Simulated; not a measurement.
**Li3Pb under changes of volume**

One of the cells (18.688 Å³/atom); the others are scaled copies at fixed shape and fractional positions:

```xyz
4
Lattice="0.0000 3.3435 3.3435 3.3435 0.0000 3.3435 3.3435 3.3435 0.0000" Properties=species:S:1:pos:R:3 pbc="T T T"
Pb    0.0000    0.0000    0.0000
Li    5.0152    5.0152    5.0152
Li    1.6718    1.6718    1.6718
Li    3.3435    3.3435    3.3435
```

* Program: an electronic-structure code
* Functional: PBE
* Potentials or basis: built-in PAW
* Cutoff: 420 eV (not typed: the program's choice for these potentials)
* k mesh: 7 × 7 × 7
* Occupations: fermi-dirac, width 0.05 eV
* Spin: no spin polarisation

```tsv
volume (Å³/atom)	energy over the lowest point (meV/atom)	pressure (GPa)
17.567	6.96	2.0
17.941	3.19	1.3
18.315	0.92	0.7
18.688	0.00	0.2
19.062	0.28	-0.3
19.436	?	?
19.810	3.86	-1.1
```

Question: What does the run at 19.436 Å³/atom give?

Answer: Energy over the lowest point 1.61 meV/atom; pressure -0.8 GPa.

Worked out: A Birch-Murnaghan fit of order 3 (a polynomial in V^(-2/3)) to the other rows has its minimum at 18.78 Å³/atom with B0 = V·E''(V) = 25 GPa and B' = 5.1. It gives 1.60 meV/atom at 19.436 Å³/atom, against the run's 1.61, and -dE/dV = -0.8 GPa, against -0.8.

Energies are extrapolated to zero smearing.

Timing: 7 timed runs behind this (PBE single point; inputs of 4 atoms) took 0.8 to 1.1 s of wall time each (median 0.94 s), on 2 threads of Arm Neoverse V2. Launch command: `dft run input.yaml --threads 2 --pin off --max-ram 5120MiB --backend cpu --events-out ev --progress --plain --runs-dir out`. The hosts were shared, and the program was a development build.
